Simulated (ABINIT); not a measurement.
HfPbO3:

```
Pb Hf O
1.0
     4.15548    0.00000    0.00000
     0.00000    4.15548    0.00000
     0.00000    0.00000    4.15548
Pb Hf O
1 1 3
Cartesian
  0.0000 0.0000 0.0000
  2.0777 2.0777 2.0777
  2.0777 2.0777 0.0000
  2.0777 0.0000 2.0777
  0.0000 2.0777 2.0777
```

The cell comes from a database or a generator and needn't be the stable form of this composition.

Base run:

- Program: ABINIT 10.8.3 (patched build)
- Functional: LDA
- Potentials or basis: JTH PAW LDA v2.0
- Cutoff: 626 eV
- k mesh: 7 × 7 × 7
- Occupations: fermi-dirac, width 0.05 eV
- Spin: no spin polarisation

Its results: band gap on the k mesh 2.58 eV, indirect (least direct gap 2.74 eV); pressure -10.4 GPa.

**Question.** The run is repeated on the same cell with these changes: functional from LDA to PBEsol; potentials or basis from JTH PAW LDA v2.0 to JTH PAW PBE v2.0. What comes out?

**Answer.** Band gap on the k mesh 2.60 eV, indirect (least direct gap 2.75 eV); pressure -5.5 GPa.

Caveats: spin-orbit coupling is left out, which as a rule narrows the gap of such compounds by several tenths of an eV; the mesh misses the band edges, which the band path finds closer together; the PAW data sets were made with another functional, which shifts forces and pressure a little (some runs).

Wall time of the runs with 5 atoms in the input: LDA band structure, 3.1 min; PBEsol band structure, 3.4 min. They ran on one thread of Arm Neoverse V2. Launch command: `abinit run.abi > log 2>&1`. Each time covers all that its run computed. The hosts were shared with other jobs, which can slow a run.
